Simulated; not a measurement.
# TlPd$_{3}$: frozen-core PAW against all-electron methods

```
CELL_PARAMETERS angstrom
-2.07300 2.07300 3.74850
2.07300 -2.07300 3.74850
2.07300 2.07300 -3.74850
ATOMIC_POSITIONS crystal
Tl 0.00000 0.00000 0.00000
Pd 0.75000 0.25000 0.50000
Pd 0.25000 0.75000 0.50000
Pd 0.50000 0.50000 0.00000
```

Atom numbers follow the list: Tl1, Pd2, Pd3, Pd4.

The conventional cell has a = 4.146 Å, b = 4.146 Å, c = 7.497 Å, α = 90.00°, β = 90.00°, γ = 90.00°. Around Tl (atom 1) lie 12 Pd at 2.79 to 2.93 Å. Pd (atom 2) is surrounded by 4 Tl at 2.79 Å and 8 Pd at 2.79 to 2.93 Å. Pd (atom 4) has 8 Pd at 2.79 Å and 4 Tl at 2.93 Å as nearest neighbours.

The cell comes from COD entry 1522856, which wasn't checked; take it as a given geometry.

Spin polarisation is left out, and whether a magnetic state lies lower isn't shown here.

Spin–orbit coupling is left out, though it moves levels of the heavy atoms by tenths of an eV or more.

Methods: DFT, PBE, PAW with the program's default frozen-core files, scalar-relativistic; DFT, PBE, all-electron LAPW, scalar-relativistic.

For PAW: a Γ-centred 12×12×12 k mesh, Fermi–Dirac smearing of 0.08 eV, cutoff 420 eV, no spin polarisation. LAPW targets a basis error of 1 meV/atom. The runs share mesh, smearing and spin set-up. Plane-wave (PAW) pressures include the program's estimate of the Pulay term.

Stress and pressure are positive in compression.

Levels count from the Fermi level.

PAW results:

```
                      quantity     PAW
                pressure (GPa)    8.51
               stress xx (GPa)    8.38
               stress zz (GPa)    8.78
highest filled level at N (eV)  -0.212
  lowest empty level at N (eV)   2.880
highest filled level at X (eV)  -0.381
  lowest empty level at X (eV)   0.866
highest filled level at S (eV)  -0.002
  lowest empty level at S (eV)   3.701
```

(1) What does LAPW (all electrons) give for the same quantities?

Answers

(1) 
```json
{"quantity": "pressure (GPa)", "LAPW": "8.46"}
{"quantity": "stress xx (GPa)", "LAPW": "8.32"}
{"quantity": "stress zz (GPa)", "LAPW": "8.73"}
{"quantity": "highest filled level at N (eV)", "LAPW": "-0.212"}
{"quantity": "lowest empty level at N (eV)", "LAPW": "2.879"}
{"quantity": "highest filled level at X (eV)", "LAPW": "-0.383"}
{"quantity": "lowest empty level at X (eV)", "LAPW": "0.865"}
{"quantity": "highest filled level at S (eV)", "LAPW": "-0.002"}
{"quantity": "lowest empty level at S (eV)", "LAPW": "3.699"}
```

Time and hardware: of two timed runs behind this (inputs of 4 atoms), the shorter took 51 s of wall time and the longer 6.5 min, on one thread of Arm Neoverse V2. Launch command: `dft run input.yaml --threads 1 --pin off --max-ram 4096MiB --backend cpu --events-out ev --progress --plain --runs-dir out`. The hosts were shared, and the program was a development build.
